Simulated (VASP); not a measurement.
Here is a VASP 6.6.1 calculation.

The input INCAR:

```
SYSTEM = HgS
  PREC = Accurate
  ENCUT = 600
  EDIFF = 1E-6
  ISMEAR = -1
  SIGMA = 0.05
  LREAL = .FALSE.
  LASPH = .TRUE.
  NELM = 80
  ALGO = Normal
  ISIF = 3
  LWAVE = .FALSE.
  LCHARG = .FALSE.
  GGA = B5
  ALDAX = 1.0
  AGGAX = 1.0
  AGGAC = 1.0
  ALDAC = 0.0
  IVDW = 11
  VDW_S6 = 1.0
  VDW_S8 = 1.682
  VDW_SR = 1.094
  VDW_SR8 = 1.0
  IBRION = 2
  NSW = 60
  EDIFFG = -0.01
```

File KPOINTS:

```
regular mesh
0
G
  8 8 8
  0 0 0
```

Contents of POSCAR:

```
HgS
1.0
    0.0000000000      2.9258500000      2.9258500000
    2.9258500000      0.0000000000      2.9258500000
    2.9258500000      2.9258500000      0.0000000000
Hg S
1 1
Direct
    0.0000000000      0.0000000000      0.0000000000
    0.7500000000      0.7500000000      0.7500000000
```

Potentials or basis: VASP PAW PBE potentials, release 64 (Hg, S).

Command:

```sh
$ cat potpaw_PBE.64/Hg/POTCAR potpaw_PBE.64/S/POTCAR > POTCAR
$ mpirun -np 1 vasp_std > vasp.out
```

**Question.** Estimate the relaxed cell.

**Answer.** a = 4.203 Å, b = 4.203 Å, c = 4.203 Å, α = 60.00°, β = 60.00°, γ = 60.00°.

**Question.** What does it give for the dispersion energy per atom?

**Answer.** -0.559 eV.

Final structure:
```cif
data_structure
_symmetry_space_group_name_H-M 'P 1'
_symmetry_Int_Tables_number 1
_cell_length_a 4.2033
_cell_length_b 4.2033
_cell_length_c 4.2033
_cell_angle_alpha 60.000
_cell_angle_beta 60.000
_cell_angle_gamma 60.000
_cell_volume 52.51
loop_
_atom_site_label
_atom_site_type_symbol
_atom_site_fract_x
_atom_site_fract_y
_atom_site_fract_z
_atom_site_occupancy
Hg1 Hg 0.00000 0.00000 0.00000 1
S1 S 0.75000 0.75000 0.75000 1
```

 Zero-point motion and thermal expansion aren't in these numbers.

The BLYP+D3 cell relaxation behind this (2 atoms in its input) took 2.5 min of wall time on one MPI rank of AMD EPYC 7R43 (Zen 3). The host was shared with other jobs, which can slow a run.
